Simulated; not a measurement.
Crystal: EuZn2P2.

```
Eu Zn P
1.0
     4.06419    0.00000    0.00000
    -2.03209    3.51969    0.00000
     0.00000    0.00000    6.91073
Eu Zn P
1 2 2
Direct
  0.00000 0.00000 0.00000
  0.33333 0.66667 0.63406
  0.66667 0.33333 0.36594
  0.33333 0.66667 0.27023
  0.66667 0.33333 0.72977
```

The cell is a database's computed one.

Base run:

```yaml
Program: an electronic-structure code
Functional: RPBE
Potentials_or_basis: built-in PAW
Cutoff: "420 eV (not typed: the program's choice for these potentials)"
k_mesh: 8 × 8 × 4
Occupations: fermi-dirac, width 0.05 eV
Spin: collinear spin, ferromagnetic start
Starting_moments: "[7.0, 0.0, 0.0, 0.0, 0.0] μB"
```

Its results: band gap on the k mesh none (metal or under the smearing width); pressure 3.0 GPa; net moment 7.00 μB per cell; site moments Eu +6.73; Zn +0.00; P -0.03 μB; largest force 0.240 eV/Å.

Q: After a change of settings the same cell gave: band gap on the k mesh none (metal or under the smearing width); pressure 5.2 GPa; net moment 6.99 μB per cell; site moments Eu +6.74; Zn +0.01; P -0.01 μB; largest force 0.279 eV/Å. Which change was it?
A. functional from RPBE to PBEsol
B. functional from RPBE to revPBE
C. functional from RPBE to BLYP
D. functional from RPBE to r2SCAN; cutoff from 420 eV (not typed: the program's choice for these potentials) to 500 eV (not typed: the program's choice for these potentials)

A: C.

Caveats: spin-orbit coupling is left out, which moves the levels of the heavy elements; a cell with one magnetic atom can't hold antiferromagnetic order, which such compounds often take; without U or exact exchange the f levels are misplaced, which can close gaps and shift moments and volumes; the PAW data sets come from PBE, with cores solved anew for the run's functional, which leaves a small shift of forces and pressure.

Runs at the PBE level aren't shown here.

Wall times with 5 atoms in the input: PBEsol band structure, 59 s; RPBE band structure, 59 s; revPBE band structure, 61 s; BLYP band structure, 62 s; r2SCAN band structure, 2 min. They ran on 2 threads of Intel Xeon at 2.5 GHz (Skylake/Cascade Lake). Launch command: `dft run input.yaml --threads 2 --pin off --max-ram 5632MiB --backend cpu --events-out ev --progress --plain --runs-dir out`. This isn't a like-for-like benchmark. The hosts were shared, and the program was a development build.
